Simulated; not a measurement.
## ZrB2: stiffness from a series of strains

```xyz
3
Lattice="3.1650 0.0000 0.0000 -1.5825 2.7410 0.0000 0.0000 0.0000 3.5200" Properties=species:S:1:pos:R:3 pbc="T T T"
Zr    0.0000    0.0000    0.0000
B     0.0000    1.8273    1.7600
B     1.5825    0.9137    1.7600
```

Atom numbers follow the list: Zr1, B2, B3.

The cell is COD entry 1510856, as deposited and not checked against the literature; nothing was relaxed.

Level of theory: DFT, PBE, all-electron LAPW, scalar-relativistic.

Sampling and basis: a Γ-centred 12×12×9 k mesh, Fermi–Dirac smearing of 0.05 eV, basis error target 1 meV/atom, no spin polarisation.

The strain is applied along the Cartesian axes of the cell as listed (γ is the engineering shear, twice εxy = εyz = εzx). Fractional coordinates are held (clamped ions).

σ is the change of stress from the unstrained cell, whose pressure is 2.43 GPa (positive in compression); in σ tension is positive, so slopes are stress–strain coefficients at that pressure. In a metal the k mesh adds noise.

Only quantities that a quadratic follows smoothly over the whole series are listed; rougher ones are left out.

```tsv
γ	σxy (GPa)	σyz (GPa)
-0.0300	-8.18	-8.01
-0.0200	-5.40	-5.27
0.0000	0.00	0.00
0.0100	2.61	2.53
0.0200	5.15	5.02
0.0300	7.62	7.46
```

Question: Fit the series and read off the stiffness at zero strain.

Answer: Least-squares fits y = p0 + p1 x + p2 x² to the rows give σxy (GPa): p1 = 263, p2 = -310; σyz (GPa): p1 = 258, p2 = -300.

Question: One run, at γ = -0.0100, is withheld. Predict its row.

Answer: The fits give -2.66, -2.61; the run gave -2.67, -2.59.

Timing: 7 timed runs behind this (inputs of 3 atoms) took 30 s to 1.7 min of wall time each (median 80 s), on one thread of Arm Neoverse V2 or Intel Xeon Platinum 8488C (Sapphire Rapids), where recorded. Launch command of the longest: `dft run input.yaml --threads 1 --pin off --max-ram 6144MiB --backend cpu --events-out ev --progress --plain --runs-dir out`. Some hosts were shared, and the program was a development build.
